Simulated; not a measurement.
Be$_{2}$B: checking dH/dP = V

Level of theory: DFT PBE, scalar-relativistic, plane waves, PAW. (420 eV cutoff, 16×16×16 k-mesh, Gaussian smearing of 0.10 eV, no spin polarisation)

Reference structure (relaxed):

```yaml
crystal:
  lattice:
    - [0.00000, 2.28451, 2.28451]
    - [2.28451, 0.00000, 2.28451]
    - [2.28451, 2.28451, 0.00000]
  atoms:
    - { symbol: Be, position: [0.25000, 0.25000, 0.25000] }
    - { symbol: Be, position: [0.75000, 0.75000, 0.75000] }
    - { symbol: B, position: [0.00000, 0.00000, 0.00000] }
```

Cell and atoms were relaxed at each target pressure within the start's symmetry (Fm-3m), at zero temperature; other phases can be more stable under pressure. H = E + PV with P the target; E is the free energy at the smearing used, whose derivative the pressure is, per atom and counted from zero pressure.

| P (GPa) | V (Å³/atom) | E − E0 (meV) | H − H0 (meV) |
| --- | --- | --- | --- |
| 0 | 7.949 | 0.0 | 0.0 |
| 2 | 7.842 | 0.7 | 98.6 |
| 5 | 7.693 | 3.9 | 244.0 |
| 10 | 7.471 | 14.3 | 480.6 |
| 20 | 7.098 | 48.9 | 934.9 |
| 40 | 6.529 | 153.5 | 1783.4 |

Question: Thermodynamics gives dH/dP = V along a relaxed path. Integrate V over P by the trapezoid rule and compare with the computed enthalpies.

Answer: With 1 eV/Å³ = 160.22 GPa, each step adds the mean volume times ΔP / 160.22:
```tsv
P (GPa)	∫V dP (meV)	H − H0 (meV)	difference (meV)
2	98.6	98.6	0.0
5	244.0	244.0	0.0
10	480.6	480.6	0.0
20	935.3	934.9	0.4
40	1785.8	1783.4	2.3
```

V(P) curves upward, so the trapezoid rule runs high; integrating a smooth curve through the same points puts that excess at about 2.4 meV at 40 GPa, against the 2.3 meV found.

Question: At 40 GPa, how much of the enthalpy change is stored energy and how much is the PV term?

Answer: E rises by 153 meV/atom and PV is 40 × 6.529 / 160.22 = 1630 meV/atom, so PV makes 91 % of ΔH. So between rival structures at high pressure a small difference in volume can outweigh the difference in energy: 1 % of this volume is worth 16.3 meV/atom at this pressure.

Question: What bulk modulus do the lowest pressures give?

Answer: From the pressures that the runs reached, -2.00 GPa (8.061 Å³) and 2.01 GPa (7.842 Å³), B = −ΔP/Δln V = 4.01 / 0.0275 = 146 GPa, a mean over that range.

Timing: 7 of the runs behind this (inputs of 3 atoms) took 2 to 12 s of wall time each (median 3.4 s), on 1 to 2 threads of Intel Xeon at 2.5 GHz (Skylake/Cascade Lake), where recorded. Of these: PBE cell relaxation, 12 s on 2 threads. Launch command of the longest: `dft run input.yaml --threads 2 --pin off --max-ram 4096MiB --backend cpu --events-out ev --progress --plain --runs-dir out`. Some hosts were shared, so the times are rough. The program was a development build.
